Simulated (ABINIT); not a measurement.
Crystal: MoPt.

```
CELL_PARAMETERS angstrom
2.82147 0.00000 0.00000
-1.41074 2.44347 0.00000
0.00000 0.00000 4.52709
ATOMIC_POSITIONS crystal
Pt 0.33333 0.66667 0.50000
Mo 0.66667 0.33333 0.00000
```

The cell comes from a database or a generator and needn't be the stable form of this composition.

* Program: ABINIT 10.8.3 (patched build)
* Task: relaxation of cell and atoms
* Functional: AM05
* Potentials or basis: JTH PAW PBE v2.0
* Cutoff: 517 eV
* k mesh: 11 × 11 × 6
* Occupations: fermi-dirac, width 0.05 eV
* Spin: no spin polarisation

At the start: pressure -11.7 GPa; volume 15.61 Å³/atom.

Question: Where does the relaxation end?

Answer: Over 5 steps the energy falls by 25.8 meV/atom and the volume is 14.93 Å³/atom (-4.3 %); space group P-6m2 (No. 187, to 0.05 Å).

Step by step:
| step | energy change (eV) | largest force (eV/Å) | pressure (GPa) | volume (Å³) |
| --- | --- | --- | --- | --- |
| 1 | 0.0000 | 0.0000 | -11.74 | 31.21 |
| 2 | -0.0496 | 0.0000 | -2.24 | 30.10 |
| 3 | -0.0515 | 0.0000 | 0.19 | 29.85 |
| 4 | -0.0516 | 0.0000 | 0.08 | 29.86 |
| 5 | -0.0517 | 0.0000 | 0.00 | 29.87 |

Final structure:
```cif
data_structure
_symmetry_space_group_name_H-M 'P 1'
_symmetry_Int_Tables_number 1
_cell_length_a 2.7757
_cell_length_b 2.7757
_cell_length_c 4.4764
_cell_angle_alpha 90.000
_cell_angle_beta 90.000
_cell_angle_gamma 120.000
_cell_volume 29.87
loop_
_atom_site_label
_atom_site_type_symbol
_atom_site_fract_x
_atom_site_fract_y
_atom_site_fract_z
_atom_site_occupancy
Pt1 Pt 0.33333 0.66667 0.50000 1
Mo1 Mo 0.66667 0.33333 0.00000 1
```

Caveat: the PAW data sets were made with another functional, which shifts forces and pressure a little.

Time and hardware: the AM05 cell relaxation behind this (2 atoms in its input) took 3.1 min of wall time on one thread of Arm Neoverse V2. The command was `abinit run.abi > log 2>&1`. The host was shared with other jobs, which can slow a run.
